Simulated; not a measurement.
Write the native input for the program that does the following.

- Task: band structure
- Functional: PBEsol
- Potentials or basis: built-in PAW
- Cutoff: 420 eV (not typed: the program's choice for these potentials)
- k mesh: 10 × 10 × 6
- Occupations: fermi-dirac, width 0.05 eV
- Spin: no spin polarisation
- Path: [["G", "X", "S", "R", "A", "Z", "G", "Y", "X1", "A1", "T", "Y"], ["Z", "T"]]
- Points for each segment of the path: 14

The system is TaTi.

```xyz
2
Lattice="1.6329 -2.2975 0.0000 1.6329 2.2975 0.0000 0.0000 0.0000 4.6841" Properties=species:S:1:pos:R:3 pbc="T T T"
Ta    0.0000    0.0000    0.0000
Ti    1.6329    0.0000    2.3421
```

The cell comes from a database or a generator and needn't be the stable form of this composition.

The input as run:

input.yaml

```yaml
crystal:
  lattice:
    - [1.632875675, -2.29749265, 0.0]
    - [1.632875675, 2.29749265, 0.0]
    - [0.0, 0.0, 4.68412869]
  atoms:
    - { symbol: Ta, position: [0.0, 0.0, 0.0] }
    - { symbol: Ti, position: [0.5, 0.5, 0.5] }
hamiltonian:
  xc: pbesol
  pseudopotentials: { kind: paw }
kpoints:
  mp_grid: { grid: [10, 10, 6] }
  band_path:
    path:
      - [[0.0, 0.0, 0.0], [0.3762809924, 0.3762809924, 0.0], [0.0, 0.5, 0.0], [0.0, 0.5, 0.5], [0.3762809924, 0.3762809924, 0.5], [0.0, 0.0, 0.5], [0.0, 0.0, 0.0], [-0.5, 0.5, 0.0], [-0.3762809924, 0.6237190076, 0.0], [-0.3762809924, 0.6237190076, 0.5], [-0.5, 0.5, 0.5], [-0.5, 0.5, 0.0]]
      - [[0.0, 0.0, 0.5], [-0.5, 0.5, 0.5]]
    npoints: 14
scf:
  occupations: { method: fermi_dirac, width: 0.05 }
  n_extra_bands: 6
output:
  forces: true
  stress: true
  eigenvalues: true
  fatbands: true
  write_density: true
  write_potential: true
  elf: true
  volumetric_format: npy
```

Potentials or basis: built-in PAW.

Run with:

```bash
$ dft run input.yaml --threads 2 --pin off --max-ram 5632MiB --backend cpu --events-out ev --progress --plain --runs-dir out
```

Results of the run:

| Property | Result |
| --- | --- |
| Pressure | -4.3 GPa |
| Band gap on the k mesh | none (metal or under the smearing width) |

Caveat: spin-orbit coupling is left out, which moves the levels of the heavy elements; the PAW data sets come from PBE, with cores solved anew for the run's functional, which leaves a small shift of forces and pressure.

Wall time 8.7 s on 2 threads of Intel(R) Xeon(R) Processor @ 2.50GHz (Skylake/Cascade Lake), on a shared host, peak memory 0.43 GiB.
